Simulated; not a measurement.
SiC: a jump of Si

Computed with DFT PBE, scalar-relativistic, plane waves, PAW. (420 eV cutoff, 2×2×2 k-mesh, Gaussian smearing of 0.02 eV, no spin polarisation)

Host crystal, relaxed:

```
Si C
1.0
     3.09194    0.00000    0.00000
    -1.54597    2.67770    0.00000
     0.00000    0.00000    5.07429
Si C
2 2
Cartesian
  0.0000 1.7851 2.5350
  1.5460 0.8926 5.0722
  0.0000 1.7851 4.4421
  1.5460 0.8926 1.9050
```

In a supercell of 32 host sites, interstitial Si hops to an equivalent place, moving 2.54 Å between the relaxed ends. Climbing-image nudged elastic band at fixed cell with images 0 (start) to 4 (end), the path measured over all atoms, converged to 0.05 eV/Å; the order of the saddle wasn't checked, and the small cell leaves errors of about a tenth of an eV.

Supercell rows in host cell vectors: 2 0 0; 0 2 0; 0 0 2. Si was set at (0.000, 0.000, 0.208) of the host cell.

At the relaxed start Si has 1 C at 1.90 Å, 2 C at 1.91 Å, 1 Si at 2.19 Å, 2 Si at 2.29 Å, 2 Si at 2.35 Å, 1 Si at 2.38 Å.

(1) How high is the barrier, and where does the atom pass?

## Answers

(1) 0.90 eV at image 2, where Si has 1 C at 1.75 Å, 1 C at 1.85 Å, 1 Si at 2.09 Å, 1 Si at 2.14 Å.

Cost: 1 run of about 23 core-minutes, on Arm Neoverse V1 (shared hosts).